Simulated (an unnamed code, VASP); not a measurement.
## Two plane-wave programs on YN

```xyz
2
Lattice="0.0000 2.4362 2.8598 2.4362 0.0000 2.8598 2.4362 2.4362 0.0000" Properties=species:S:1:pos:R:3 pbc="T T T"
Y     0.0000    0.0000    0.0000
N     3.6542    3.6542    4.2897
```

Change from the starting cell: strain -0.080 along x and y, +0.080 along z, atoms carried along.

Alike in both runs: task single point; functional r2SCAN; k mesh 10 × 10 × 10; occupations gaussian, width 0.05 eV; no spin polarisation.

|  | VASP | unnamed code |
| --- | --- | --- |
| version | VASP 6.6.1 | unnamed code |
| potentials or method | VASP PAW PBE potentials, release 64 (Y_sv, N) | scalar-relativistic, plane waves, PAW |
| plane-wave cutoff (eV) | 520 | 500 |
| valence electrons in the cell | 16 | 16 |

```csv
,VASP,unnamed code,unnamed code less VASP
gap on the k mesh at the Fermi level (eV),2.00,2.00,+0.003
least direct gap on the mesh (eV),2.00,2.00,+0.003
pressure (GPa),8.0,8.0,+0.03
largest component of the traceless stress (GPa),6.83,6.85,+0.025
```

Caveats: the PAW data sets were made with another functional, which shifts forces and pressure a little (VASP). A k mesh can miss the band edges.

Time and hardware:

- unnamed code: 4.3 s of wall time on 1 thread (processor not recorded), started by `dft run input.yaml --threads 1 --pin off --max-ram 1228MiB --backend cpu --events-out ev --progress --plain --runs-dir out`.

Each time is that of a single run on a shared host, so it is rough. A time includes anything else that the run computed. The unnamed code was a development build. These times show the scale of the cost.
